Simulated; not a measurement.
Wanted: the native input for a run.

```
Task                : single point
Functional          : PBE
Potentials or basis : built-in PAW
Cutoff              : 420 eV (not typed: the program's choice for these potentials)
k mesh              : 7 × 7 × 7
Occupations         : fermi-dirac, width 0.05 eV
Spin                : no spin polarisation
```

Li3ClO:

```
Cl O Li
1.0
     3.90834    0.00000    0.00000
     0.00000    3.90834    0.00000
     0.00000    0.00000    3.90834
Cl O Li
1 1 3
Direct
  0.01285 0.00968 0.00348
  0.50297 0.50772 0.49848
  0.49611 0.49759 0.99103
  0.50207 0.00207 0.49335
  0.99412 0.49942 0.49476
```

The cell comes from a database or a generator and needn't be the stable form of this composition.

The cell isn't the ideal one: atoms moved at random, drawn with an rms of 0.05 Å.

One way to write it, as run:

input.yaml

```yaml
crystal:
  lattice:
    - [3.908337, 0.0, 0.0]
    - [0.0, 3.908337, 0.0]
    - [0.0, 0.0, 3.908337]
  atoms:
    - { symbol: Cl, position: [0.012853, 0.009677, 0.003483] }
    - { symbol: O, position: [0.502966, 0.507716, 0.49848] }
    - { symbol: Li, position: [0.496108, 0.497591, -0.008972] }
    - { symbol: Li, position: [0.502071, 0.002073, 0.493347] }
    - { symbol: Li, position: [-0.005881, 0.49942, 0.494764] }
hamiltonian:
  xc: pbe
  pseudopotentials: { kind: paw }
kpoints:
  mp_grid: { grid: [7, 7, 7] }
scf:
  occupations: { method: fermi_dirac, width: 0.05 }
output:
  forces: true
  stress: true
  eigenvalues: true
```

Potentials or basis: built-in PAW.

The run is started by

```bash
$ dft run input.yaml --threads 2 --pin off --max-ram 5120MiB --backend cpu --events-out ev --progress --plain --runs-dir out
```

It gave:

```yaml
Pressure: -0.8 GPa
Largest_force: 0.164 eV/Å
Band_gap_on_the_k_mesh: 4.76 eV, indirect (least direct gap 5.01 eV)
```

Caveat: odd divisions of the mesh miss points on the zone boundary, where band edges often lie, so the gap on the mesh can be too wide.

Wall time 2 s on 2 threads of AMD EPYC 9B45 (Zen 5), with other jobs on the host, peak memory 0.52 GiB.
